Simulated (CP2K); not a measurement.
The system is ScS.

```
Sc S
1.0
     3.65291    0.00000    0.00000
     1.82646    3.16352    0.00000
     1.82646    1.05451    2.98259
Sc S
1 1
Direct
  0.50000 0.50000 0.50000
  0.00000 0.00000 0.00000
```

Base run:

```yaml
Program: CP2K 2026.2
Functional: LDA
Potentials_or_basis: POTENTIAL_UZH Sc GTH-PBE-q11, S GTH-PBE-q6; TZVP-MOLOPT-PBE-GTH basis
Density_cutoff: 9184 eV
k_mesh: 9 × 9 × 9
Occupations: fermi-dirac, width 0.05 eV
Spin: no spin polarisation
```

Its results: band gap on the k mesh none (metal or under the smearing width); pressure -3.5 GPa.

**Question.** After a change of settings the same cell gave: band gap on the k mesh none (metal or under the smearing width); pressure -13.2 GPa. Which change was it?
A. functional from LDA to HLE16
B. functional from LDA to BEEF-vdW
C. functional from LDA to PBEsol
D. functional from LDA to OLYP

**Answer.** A.

Caveats: the potentials were made for another functional, which shifts forces and pressure; the basis of atomic orbitals isn't converged, which shifts pressures, moduli and gaps; the potentials were made for a functional far from this one (some runs).

Runs at the PBE level aren't shown here.

Timing: 6 timed runs behind this (inputs of 2 atoms) took 47 s to 2 min of wall time each (median 61 s), on one thread of Arm Neoverse V2. Among them: PBEsol band structure, 47 s; LDA band structure, 47 s; HLE16 single point, 61 s; BEEF-vdW single point, 62 s; OLYP single point, 64 s. This isn't a like-for-like benchmark. The hosts were shared with other jobs, which can slow a run.
